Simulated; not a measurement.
Structure: MgZnO₂ (R-3m) from a database of computed structures, at its r2SCAN minimum. It is trigonal, R-3m (No. 166); a = 3.001 Å, c = 14.625 Å in the conventional setting, 9.50 Å³ an atom. Mg is surrounded by 6 O at 2.10 Å; Zn is surrounded by 6 O at 2.14 Å; O is surrounded by 3 Mg at 2.10 Å and 3 Zn at 2.14 Å.

```
CELL_PARAMETERS angstrom
1.50034 0.86622 4.87497
-1.50034 0.86622 4.87497
0.00000 -1.73245 4.87497
ATOMIC_POSITIONS crystal
Mg 0.00000 0.00000 0.00000
Zn 0.50000 0.50000 0.50000
O 0.25225 0.25225 0.25225
O 0.74775 0.74775 0.74775
```

3 runs of a PAW code on this cell differ in the functional (and in the settings that go with it). Levels are in eV from each run's valence top; v1 is the last filled band, c1 the first empty one.

Run A, mean stress 0.0 GPa (compression positive):
```tsv
point	v4	v3	v2	v1	c1	c2
Γ	-0.75	-0.73	-0.34	-0.34	3.38	7.42
T	-1.13	-1.13	0.00	0.00	5.65	6.73
H₂	-2.62	-2.62	-0.95	-0.74	8.50	10.18
L	-2.76	-1.81	-1.19	-0.63	8.06	9.04
```

Run B, mean stress +0.2 GPa (compression positive):
```tsv
point	v4	v3	v2	v1	c1	c2
Γ	-0.62	-0.60	-0.37	-0.37	4.47	8.44
T	-1.03	-1.03	0.00	0.00	6.88	7.76
H₂	-2.86	-2.85	-1.07	-0.86	9.91	11.27
L	-2.77	-1.76	-1.42	-0.73	9.44	10.16
```

Run C, mean stress +0.3 GPa (compression positive):
```tsv
point	v4	v3	v2	v1	c1	c2
Γ	-0.62	-0.60	-0.38	-0.38	5.17	9.17
T	-1.03	-1.03	0.00	0.00	7.61	8.49
H₂	-2.88	-2.87	-1.08	-0.87	10.64	12.01
L	-2.79	-1.77	-1.43	-0.74	10.18	10.89
```

Question: Match the runs to r2SCAN, HSE06, DDH-PBE0.

Answer: A is r2SCAN, B is HSE06, C is DDH-PBE0. In order of the gap: r2SCAN 3.38, HSE06 4.47, DDH-PBE0 5.17 eV.

No spin polarisation and no zero-point or thermal motion.

The program warns that its thresholds are loose for a hybrid's stress.

Run times: 7 timed runs behind this (inputs of 4 atoms) needed 3.1 to 92 s of wall time each (median 19 s), on 2 threads of AMD EPYC 9R45 (Zen 5) or Arm Neoverse V2. For example: PBE relaxation, 3.1 s; PBE band structure, 3.4 s; r2SCAN single point, 6 s; r2SCAN relaxation, 19 s; HSE06 single point, 72 s. The times give a sense of scale, and aren't a controlled comparison. The hosts were shared, so the times are rough. The program was a development build.
